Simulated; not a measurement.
Rb$_{2}$S: what symmetry allows forces and stress to be

```yaml
crystal:
  lattice:
    - [0.00000, 3.82500, 3.82500]
    - [3.82500, 0.00000, 3.82500]
    - [3.82500, 3.82500, 0.00000]
  atoms:
    - { symbol: Rb, position: [0.25000, 0.25000, 0.25000] }
    - { symbol: Rb, position: [0.75000, 0.75000, 0.75000] }
    - { symbol: S, position: [0.01176, 0.01176, 0.98824] }
```

These are results of an electronic-structure code, DFT PBEsol, scalar-relativistic, plane waves, PAW, not measurements.

Plane waves to 420 eV, a k mesh through Γ of 6×6×6 on the computed 3-atom cell and Gaussian smearing (0.02 eV); no spin polarisation.

This distorted cell has space group I4mm, with 8 operations.

Task: Without a calculation: in which directions can each atom feel a force?

Result: A force must be left unchanged by every operation that keeps its atom in place, so it lies in the space that those operations leave fixed. Atoms that the group maps onto each other feel forces of one size.
| atom | site symmetry | operations at the site | equivalent to atom | allowed force (Cartesian) |
| --- | --- | --- | --- | --- |
| Rb1 | 2mm. | 4 | 1 | along (0.00, 0.00, 1.00) |
| Rb2 | 2mm. | 4 | 1 | along (0.00, 0.00, 1.00) |
| S3 | 4mm | 8 | 3 | along (0.00, 0.00, 1.00) |

That leaves 2 independent force components of 9, tied by 1 condition that the forces sum to zero, so 1 remains. A relaxation in this cell that keeps the symmetry moves the atoms in these directions alone.

Task: And the stress tensor?

Result: It must be invariant under the point group, which leaves 2 independent components: yz, xz, xy vanish; xx = yy.

Task: Do the computed values obey this?

Result: Yes. Forces (eV/Å):
```
Rb1  0.000  0.000  0.098
Rb2  0.000  0.000  0.098
S3   0.000  0.000 -0.196
```

Stress (GPa, compression positive, xx yy zz yz xz xy): 0.22 0.22 0.18 0.00 0.00 0.00. The program imposes the same operations on density, forces and stress, so this confirms the analysis and is no independent test of the calculation.

The PBEsol single point behind this (3 atoms in its input) took 8.7 s of wall time on one thread (processor not recorded). The program was a development build.
